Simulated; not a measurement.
Molecular dynamics on a 2×2×2 supercell (24 atoms) of SrCl2 (Fm-3m), relaxed with r2SCAN. Forces come from r2SCAN in a PAW code: a Langevin thermostat at fixed volume, 1700 K, steps of 1.5 fs. Computed, non-magnetic; the trajectory is short and the cell small, so nothing here is a converged average.

```yaml
crystal:
  lattice:
    - [0.0, 6.9953018825, 6.9953018825]
    - [6.9953018825, 0.0, 6.9953018825]
    - [6.9953018825, 6.9953018825, 0.0]
  atoms:
    - { symbol: Sr, position: [0.0, 0.0, 0.0] }
    - { symbol: Cl, position: [0.125, 0.125, 0.125] }
    - { symbol: Cl, position: [0.375, 0.375, 0.375] }
    - { symbol: Sr, position: [0.0, 0.0, 0.5] }
    - { symbol: Cl, position: [0.125, 0.125, 0.625] }
    - { symbol: Cl, position: [0.375, 0.375, 0.875] }
    - { symbol: Sr, position: [0.0, 0.5, 0.0] }
    - { symbol: Cl, position: [0.125, 0.625, 0.125] }
    - { symbol: Cl, position: [0.375, 0.875, 0.375] }
    - { symbol: Sr, position: [0.0, 0.5, 0.5] }
    - { symbol: Cl, position: [0.125, 0.625, 0.625] }
    - { symbol: Cl, position: [0.375, 0.875, 0.875] }
    - { symbol: Sr, position: [0.5, 0.0, 0.0] }
    - { symbol: Cl, position: [0.625, 0.125, 0.125] }
    - { symbol: Cl, position: [0.875, 0.375, 0.375] }
    - { symbol: Sr, position: [0.5, 0.0, 0.5] }
    - { symbol: Cl, position: [0.625, 0.125, 0.625] }
    - { symbol: Cl, position: [0.875, 0.375, 0.875] }
    - { symbol: Sr, position: [0.5, 0.5, 0.0] }
    - { symbol: Cl, position: [0.625, 0.625, 0.125] }
    - { symbol: Cl, position: [0.875, 0.875, 0.375] }
    - { symbol: Sr, position: [0.5, 0.5, 0.5] }
    - { symbol: Cl, position: [0.625, 0.625, 0.625] }
    - { symbol: Cl, position: [0.875, 0.875, 0.875] }
kpoints:
  mp_grid: { grid: [2, 2, 2] }
hamiltonian:
  xc: r2scan
scf:
  occupations: { method: fermi_dirac, width: 0.146 }
md:
  ensemble: nvt_langevin
  temperature: 1700
  timestep: 1.5
  n_steps: 40
  initial_velocities: maxwell_boltzmann
  seed: 2758
```

Run as `dft run input.yaml --threads 4 --pin off --max-ram 3686MiB --backend cpu --events-out ev --progress --plain --runs-dir out`. It ended after 7.6 min on 4 threads of Arm Neoverse V1 (shared host), load about 0.8 per core; peak host memory 3.2 GiB.

```tsv
step	t (fs)	T (K)	free energy F from step 0 (meV/atom)	kinetic energy (meV/atom)	largest force (eV/Å)
0	0	1629	0.0	210.6	0.00
1	1.5	1565	0.3	202.2	0.08
2	3	1511	1.2	195.3	0.17
3	4.5	1496	2.7	193.3	0.26
4	6	1578	4.7	203.9	0.34
5	7.5	1534	7.3	198.3	0.43
6	9	1437	10.4	185.7	0.51
7	10.5	1454	14.0	188.0	0.59
8	12	1558	18.2	201.4	0.69
9	13.5	1598	23.0	206.5	0.81
10	15	1495	28.2	193.2	0.96
11	16.5	1358	33.5	175.5	1.09
12	18	1311	38.9	169.5	1.20
13	19.5	1304	44.5	168.5	1.30
14	21	1317	50.1	170.2	1.39
15	22.5	1284	55.7	166.0	1.46
16	24	1241	61.3	160.4	1.52
```

The temperature goes from 1629 K to 1241 K in 24 fs. The thermostat hasn't had time to restore it. By the last step the atoms have moved 0.21 Å in the root mean square, the drift of the whole cell taken out, 0.35 Å at most. The job's limit cut the run after 16 of 40 steps.

Positions (Å) and forces (eV/Å) at step 16:
```
Sr  -0.013  -0.049   0.088     0.360   0.109  -0.724
Cl   1.841   1.884   1.500    -0.086  -0.853   0.513
Cl   5.202   5.524   5.155     0.694  -1.073   0.816
Sr   3.527   3.628   0.079     0.125  -0.029  -0.776
Cl   5.285   5.244   1.765    -0.222  -0.290   0.040
Cl   8.774   8.788   5.042     0.095  -0.237   0.474
Sr   3.565  -0.046   3.383    -0.455   0.420   0.811
Cl   5.220   1.986   5.278     0.018  -0.246   0.108
Cl   8.622   5.108   8.664     0.066   0.672   0.311
Sr   6.922   3.544   3.427     0.352   0.111   0.676
Cl   8.806   5.519   5.400     0.012  -0.385  -0.407
Cl  12.272   8.464   8.728    -0.190   0.672   0.272
Sr   0.161   3.369   3.441    -0.689   0.236   0.035
Cl   1.797   5.160   5.174    -0.072   0.213   0.292
Cl   5.453   8.581   8.938    -0.697   0.189  -0.394
Sr   3.530   6.932   3.649    -0.934   0.820  -0.781
Cl   5.147   8.754   5.271     0.269   0.401   0.202
Cl   8.824  12.143   8.720    -0.474   0.634   0.124
Sr   3.473   3.450   7.103     0.068  -0.222  -0.298
Cl   5.088   5.117   9.022     0.653  -0.491  -0.915
Cl   8.710   8.959  12.175     0.050  -0.317   0.053
Sr   6.895   6.994   7.016     0.348   0.108  -0.026
Cl   8.601   8.860   8.802     0.660  -0.511  -0.502
Cl  12.311  12.285  12.284     0.047   0.068   0.098
```
